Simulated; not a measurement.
A calculation with the program of SiRu (ASE script, structure from a CIF):

run.py

```python
import json

import ase.io
import numpy as np

import dft as az

atoms = ase.io.read("SiRu.cif")
atoms.info.pop("occupancy", None)

calculation = (
    az.Crystal.from_ase(atoms)
    .calculation()
    .kpoints(9, 9, 9)
    .functional("r2scan", dispersion="d3bj")
    .pseudopotentials(kind="nc", source="spms")
    .hubbard(projectors="ortho-atomic")
    .hubbard("Ru", "d", u_eff=4.0)
    .scf(extra_bands=6)
    .occupations(method="tetrahedron")
    .density_of_states(energy_step=0.05, projected=True, nscf_kmesh=(14, 14, 14))
    .forces()
    .stress()
)
outcome = calculation.run(threads=2, events_out="events.jsonl")

report = outcome.report
for line in open("events.jsonl"):
    event = json.loads(line)
    if event["event"] == "scf_iter":
        d = event["data"]
        print(f"SCF {d['iter']:3d}  HF = {d['harris_foulkes_ev']:.6f} eV  dr2 = {d['dr2_ev']:.2e} eV")
    elif event["event"] in ("relax_step", "md_step"):
        d = event["data"]
        print(f"{event['event']} {d['step']:3d}  E = {d['lagrangian_ev']:.6f} eV")
np.set_printoptions(precision=5, suppress=True, linewidth=110)
print("converged:", report["converged"], "after", report["n_iterations"], "iterations")
print(f"free energy {report['free_energy_ev']:.6f} eV, Fermi level {report['fermi_energy_ev']:.4f} eV")
for key in ("band_edges_ev", "magnetization_mub", "site_moments_mub", "site_moments_nc_mub", "forces_ev_ang",
                "stress_gpa"):
    if report.get(key) is not None:
        print(key, np.array(report[key]), sep="\n")
```

File SiRu.cif:

```cif
data_SiRu
_cell_length_a 2.91612407
_cell_length_b 2.91612407
_cell_length_c 2.91612407
_cell_angle_alpha 90.00000000
_cell_angle_beta 90.00000000
_cell_angle_gamma 90.00000000
_space_group_name_H-M_alt 'Pm-3m'
_space_group_name_Hall '-P 4 2 3'
_space_group_IT_number 221
loop_
_space_group_symop_operation_xyz
'x,y,z'
'-x,-y,-z'
'-y,x,z'
'y,-x,-z'
'-x,-y,z'
'x,y,-z'
'y,-x,z'
'-y,x,-z'
'x,-y,-z'
'-x,y,z'
'-y,-x,-z'
'y,x,z'
'-x,y,-z'
'x,-y,z'
'y,x,-z'
'-y,-x,z'
'z,x,y'
'-z,-x,-y'
'z,-y,x'
'-z,y,-x'
'z,-x,-y'
'-z,x,y'
'z,y,-x'
'-z,-y,x'
'-z,x,-y'
'z,-x,y'
'-z,-y,-x'
'z,y,x'
'-z,-x,y'
'z,x,-y'
'-z,y,x'
'z,-y,-x'
'y,z,x'
'-y,-z,-x'
'x,z,-y'
'-x,-z,y'
'-y,z,-x'
'y,-z,x'
'-x,z,y'
'x,-z,-y'
'-y,-z,x'
'y,z,-x'
'-x,-z,-y'
'x,z,y'
'y,-z,-x'
'-y,z,x'
'x,-z,y'
'-x,z,-y'
loop_
_atom_site_label
_atom_site_type_symbol
_atom_site_symmetry_multiplicity
_atom_site_Wyckoff_symbol
_atom_site_fract_x
_atom_site_fract_y
_atom_site_fract_z
_atom_site_occupancy
Ru1 Ru 1 a 0.0000000000 0.0000000000 0.0000000000 1
Si1 Si 1 b 0.5000000000 0.5000000000 0.5000000000 1
```

Potentials or basis: SPMS NC.

The run is started by

```bash
$ python run.py
```

The cell comes from a database or a generator and needn't be the stable form of this composition.

Problem. Write the same calculation in another form: native input, structure typed inline.

Solution. As run:

The input input.yaml:

```yaml
crystal:
  lattice:
    - [2.91612407, 0.0, 0.0]
    - [0.0, 2.91612407, 0.0]
    - [0.0, 0.0, 2.91612407]
  atoms:
    - { symbol: Ru, position: [0.0, 0.0, 0.0] }
    - { symbol: Si, position: [0.5, 0.5, 0.5] }
hamiltonian:
  xc: r2scan
  pseudopotentials: { kind: nc, source: spms }
  dispersion: d3bj
  hubbard:
    sites: [{ species: Ru, l: d, u_eff: 4.0 }]
    projectors: ortho-atomic
kpoints:
  mp_grid: { grid: [9, 9, 9] }
scf:
  occupations: { method: tetrahedron }
  n_extra_bands: 6
output:
  forces: true
  stress: true
  dos: { projected: true, de: 0.05, nscf_kmesh: { grid: [14, 14, 14] } }
```

Potentials or basis: SPMS NC.

The run is started by

```sh
$ dft run input.yaml --threads 2 --pin off --max-ram 5120MiB --backend cpu --events-out ev --progress --plain --runs-dir out
```

Both were run:

|  | ASE script, structure from a CIF | native input, structure typed inline |
| --- | --- | --- |
| Pressure | -7.1 GPa | -7.1 GPa |
| Band gap on the k mesh | none (metal or under the smearing width) | none (metal or under the smearing width) |
| Density of states at the Fermi level | 0.23 states/eV per cell | 0.23 states/eV per cell |

Keys that steer only the numerical path or the files written may differ.

Caveat: the meta-GGA runs on potentials made for a GGA; the potentials were made for another functional, which shifts forces and pressure; U without spin polarisation on a metal has little footing; pairwise dispersion overbinds metals, which lowers pressure and volume; the U is typed as a test and isn't derived for this compound; with tetrahedron occupations forces and stress needn't match the slope of the energy; the dispersion damping was fitted for another functional or another form of the correction.

Time and hardware: of two timed runs behind this (inputs of 2 atoms), the shorter took 4.4 s of wall time and the longer 5.2 s, on 2 threads of Arm Neoverse V1. The hosts were shared with other jobs. The program was a development build.
